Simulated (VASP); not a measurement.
# MoSe2 (P6_3/mmc) in VASP: further runs, part 2 of 2

VASP 6.6.1. The steps go on from the part before.

**4. Relaxation of cell and atoms, RPBE+D3(BJ)**

Contents of INCAR:

```
SYSTEM = MoSe2
  ALGO = Normal
  EDIFF = 1E-7
  EDIFFG = -0.02
  ENCUT = 600
  GGA = RP
  IBRION = 2
  ISIF = 3
  ISMEAR = -1
  IVDW = 12
  LASPH = .True.
  LCHARG = .False.
  LREAL = .False.
  LWAVE = .False.
  NELM = 80
  NSW = 40
  PREC = Accurate
  SIGMA = 0.05
```

Contents of KPOINTS:

```
k-points
0
Gamma
  9 9 2
  0 0 0
```

Contents of POSCAR:

```
MoSe2
1.0
    3.2880000000      0.0000000000      0.0000000000
   -1.6440000000      2.8474915276      0.0000000000
    0.0000000000      0.0000000000     12.9000000000
Mo Se
2 4
Direct
    0.6666666667      0.3333333333      0.7500000000
    0.3333333333      0.6666666667      0.2500000000
    0.6666666667      0.3333333333      0.3750000000
    0.3333333333      0.6666666667      0.8750000000
    0.6666666667      0.3333333333      0.1250000000
    0.3333333333      0.6666666667      0.6250000000
```

Potentials or basis: VASP PAW PBE potentials, release 64 (Mo_sv, Se).

Started as:

```console
> cat potpaw_PBE.64/Mo_sv/POTCAR potpaw_PBE.64/Se/POTCAR > POTCAR
> mpirun -np 1 vasp_std > vasp.out
```

OUTCAR:

```text
SYSTEM = MoSe2
   EDIFF = 1E-7
   EDIFFG = -0.02
   ENCUT = 600
   GGA = RP
   IBRION = 2
   ISIF = 3
   ISMEAR = -1
   IVDW = 12
   LASPH = .True.
   LREAL = .False.
   NELM = 80
   NSW = 40
   PREC = Accurate
 IVDW          = 12

 ion  position               nearest neighbor table
   1  0.667  0.333  0.750-   4 2.49   6 2.49   4 2.49   6 2.49   4 2.49   6 2.49
   2  0.333  0.667  0.250-   3 2.49   5 2.49   3 2.49   5 2.49   3 2.49   5 2.49
   3  0.667  0.333  0.375-   2 2.49   2 2.49   2 2.49
   4  0.333  0.667  0.875-   1 2.49   1 2.49   1 2.49
   5  0.667  0.333  0.125-   2 2.49   2 2.49   2 2.49
   6  0.333  0.667  0.625-   1 2.49   1 2.49   1 2.49

  LATTYP: Found a hexagonal cell.
 ALAT       =     3.2880000000
 C/A-ratio  =     3.9233576642

  Lattice vectors:

 A1 = (   3.2880000000,   0.0000000000,   0.0000000000)
 A2 = (  -1.6440000000,   2.8474915276,   0.0000000000)
 A3 = (   0.0000000000,   0.0000000000,  12.9000000000)

Analysis of symmetry for initial positions (statically):
=====================================================================
 Subroutine PRICEL returns:
 Original cell was already a primitive cell.

 Routine SETGRP: Setting up the symmetry group for a
 hexagonal supercell.

 Subroutine GETGRP returns: Found 24 space group operations
 (whereof 12 operations were pure point group operations)
 out of a pool of 24 trial point group operations.

The static configuration has the point symmetry D_3d.
 The point group associated with its full space group is D_6h.

Analysis of symmetry for dynamics (positions and initial velocities):
=====================================================================
 Subroutine PRICEL returns:
 Original cell was already a primitive cell.

 Routine SETGRP: Setting up the symmetry group for a
 hexagonal supercell.

 Subroutine GETGRP returns: Found 24 space group operations
 (whereof 12 operations were pure point group operations)
 out of a pool of 24 trial point group operations.

The dynamic configuration has the point symmetry D_3d.
 The point group associated with its full space group is D_6h.

[... 128 lines left out ...]
  Thomas-Fermi vector in A             =   2.370798
   LORBIT       =      0    0 simple, 1 ext, 2 COOP (PROOUT), +10 PAW based schemes
   GGA     = RP    functional components
   LHFCALC =     F    Hartree Fock is set to
   AEXX    =    0.0000 exact exchange contribution
   IVDW    =    12    specifies the selected vdW correction
   LEPSILON=     F    determine dielectric tensor
   LRPA    =     F    only Hartree local field effects (RPA)
 conjugate gradient relaxation of ions
 non-spin polarized calculation
  energy-cutoff  :      600.00
  volume of cell :      120.78
 maximum number of plane-waves:      4085
 NGX is ok and might be reduce to    28
   NGX = 13   NGY = 13   NGZ = 51

--------------------------------------- Ionic step        1  -------------------------------------------

 number of electron      52.0000000 magnetization

 Free energy of the ion-electron system (eV)
  ---------------------------------------------------
  ext. energy  EPLUGINS =         0.00000000
  ---------------------------------------------------
  free energy    TOTEN  =       -37.02257777 eV

  energy without entropy =      -37.02257240  energy(sigma->0) =      -37.02257509

------------------------ aborting loop because EDIFF is reached ----------------------------------------

 Edisp (eV)  -13.70236

 E8    (eV) :    -8.8246
[... 121 lines left out ...]
  FREE ENERGIE OF THE ION-ELECTRON SYSTEM (eV)
  ---------------------------------------------------
  free  energy   TOTEN  =       -51.3784829177 eV

  energy  without entropy=      -51.3784822308  energy(sigma->0) =      -51.37848257

 E-fermi :  10.0765     XC(G=0): -12.0560

 val. band max:       10.0121375581   @ k =   0.0000   0.0000   0.0000
 cond. band min:      10.2348425502   @ k =   0.3333   0.3333   0.0000
 fundamental gap:      0.2227049922
 Fermi energy:        10.0765166148

 k-point     1 :       0.0000    0.0000    0.0000
  band No.  band energies     occupation
      1     -51.2816      2.00000
      2     -51.2816      2.00000
      3     -25.6184      2.00000
      4     -25.6178      2.00000
      5     -25.1554      2.00000
      6     -25.1554      2.00000
[... 805 lines left out ...]
     30      11.6281      0.00000
     31      12.8641      0.00000

[... ionic steps 4 to 15 ...]

--------------------------------------- Ionic step       16  -------------------------------------------

 number of electron      51.9999997 magnetization

------------------------ aborting loop because EDIFF is reached ----------------------------------------
[... 87 lines left out ...]
--------------------------------------- Ionic step       18  -------------------------------------------

 number of electron      51.9999997 magnetization

 Free energy of the ion-electron system (eV)
  ---------------------------------------------------
  ext. energy  EPLUGINS =         0.00000000
  ---------------------------------------------------
  free energy    TOTEN  =       -34.59717461 eV

  energy without entropy =      -34.59577919  energy(sigma->0) =      -34.59647690

 E-fermi :   9.9866     XC(G=0): -12.0451

 val. band max:        9.8895429298   @ k =   0.0000   0.0000   0.0000
 cond. band min:      10.1968330632   @ k =   0.3333   0.3333   0.0000
 fundamental gap:      0.3072901334
 Fermi energy:         9.9866181687

 k-point     1 :       0.0000    0.0000    0.0000
  band No.  band energies     occupation
      1     -51.3068      2.00000
      2     -51.3068      2.00000
      3     -25.6486      2.00000
      4     -25.6480      2.00000
      5     -25.1693      2.00000
      6     -25.1693      2.00000
[... 844 lines left out ...]
  FREE ENERGIE OF THE ION-ELECTRON SYSTEM (eV)
  ---------------------------------------------------
  free  energy   TOTEN  =       -52.2054666640 eV

  energy  without entropy=      -52.2040712440  energy(sigma->0) =      -52.20476895

 reached required accuracy - stopping structural energy minimisation
```

Run time: 16 min. Hardware: 1 thread of AMD EPYC 9R45 (Zen 5), shared host; peak memory 0.33 GiB.

Results:

```
Free energy                            : -52.2055 eV
Relaxed volume                         : 15.84 Å³/atom
Relaxed cell                           : a = 3.055 Å, b = 3.055 Å, c = 11.761 Å, α = 90.00°, β = 90.00°, γ = 120.00°
Space group after relaxing (to 0.05 Å) : P6_3/mmc (No. 194)
Energy gained by relaxing              : 246.8 meV/atom
Ionic steps                            : 18
Pressure after relaxing                : 0.0 GPa
Largest force after relaxing           : 0.019 eV/Å
Band gap on the k mesh                 : 0.31 eV, indirect (least direct gap 0.67 eV)
Dispersion energy per atom             : -2.935 eV
```

Forces in eV/Å, atoms in the order of the input:
```
Mo   0.000  0.000  0.000
Mo   0.000  0.000  0.000
Se   0.000  0.000  0.019
Se   0.000  0.000  0.019
Se   0.000  0.000 -0.019
Se   0.000  0.000 -0.019
```

Stress tensor (GPa, compression positive):
```
-0.07  0.00  0.00
 0.00 -0.07  0.00
 0.00  0.00  0.03
```

The path:
| step | energy change (eV) | largest force (eV/Å) | pressure (GPa) | volume (Å³) |
| --- | --- | --- | --- | --- |
| 1 | 0.0000 | 0.5436 | -10.44 | 120.78 |
| 2 | -0.2495 | 3.1837 | 20.13 | 99.05 |
| 3 | -0.6535 | 1.9107 | 3.76 | 107.83 |
| 4 | -0.7754 | 0.5095 | -3.59 | 104.32 |
| 5 | -0.9403 | 0.4228 | -1.04 | 105.88 |
| 6 | -0.9404 | 0.4538 | -0.95 | 105.92 |
| 7 | -1.0416 | 0.4837 | -1.12 | 104.27 |
| 8 | -1.3361 | 0.5380 | -0.61 | 99.31 |
| 9 | -1.0940 | 0.3800 | 9.13 | 89.33 |
| 10 | -1.4113 | 0.7650 | 2.09 | 96.66 |
| 11 | -1.4110 | 0.4804 | 4.96 | 92.85 |
| 12 | -1.4405 | 0.6526 | 3.59 | 94.55 |
| 13 | -1.4701 | 0.0161 | 0.11 | 94.78 |
| 14 | -1.4704 | 0.0660 | 0.38 | 94.76 |
| 15 | -1.4758 | 0.0518 | 0.22 | 94.86 |
| 16 | -1.4804 | 0.0173 | -0.14 | 95.11 |
| 17 | -1.4805 | 0.0212 | -0.10 | 95.08 |
| 18 | -1.4805 | 0.0194 | -0.04 | 95.03 |

Final structure:
```
CELL_PARAMETERS angstrom
3.05457 0.00000 0.00000
-1.52728 2.64533 0.00000
0.00000 0.00000 11.76089
ATOMIC_POSITIONS crystal
Mo 0.66667 0.33333 0.75000
Mo 0.33333 0.66667 0.25000
Se 0.66667 0.33333 0.39576
Se 0.33333 0.66667 0.89576
Se 0.66667 0.33333 0.10424
Se 0.33333 0.66667 0.60424
```

Levels at points of the mesh, in eV from the valence-band top:
```tsv
k point	band 23	band 24	band 25	band 26	band 27	band 28	band 29	band 30
(0.00, 0.00, 0.00)	-1.19	-1.19	-0.14	0.00	2.71	2.71	2.79	2.79
(0.00, 0.00, 0.50)	-1.28	-1.28	-0.04	-0.04	2.74	2.74	2.74	2.74
```

Caveat: the volume moved by over 15 % at a fixed basis, so the end points are rough; the PAW data sets were made with another functional, which shifts forces and pressure a little; an odd mesh through Γ misses points on the zone boundary, where band edges often lie; the volume moved by -21 % from the deposited cell, more than functionals usually miss.

**5. Summary**

| level | gap on the mesh (eV) | pressure (GPa) | relaxed volume (Å³/atom) |
| --- | --- | --- | --- |
| PBEsol+rVV10 | 0.88 | 0.0 | 19.82 |
| RPBE+D3 | 0.99 | 0.0 | 20.85 |
| RPBE+D3(BJ) | 0.31 | 0.0 | 15.84 |

Alike in all rows: task relaxation of cell and atoms; potentials or basis VASP PAW PBE potentials, release 64 (Mo_sv, Se); no spin polarisation; cell relaxed; k mesh 9 × 9 × 2; cutoff (eV) 600; smearing fermi-dirac 0.05 eV.

Caveats: the PAW data sets were made with another functional, which shifts forces and pressure a little; an odd mesh through Γ misses points on the zone boundary, where band edges often lie; the volume moved by over 15 % at a fixed basis, so the end points are rough (some runs); the volume moved by -21 % from the deposited cell, more than functionals usually miss (some runs).

Absolute energies hang on the potentials; compare differences alone.
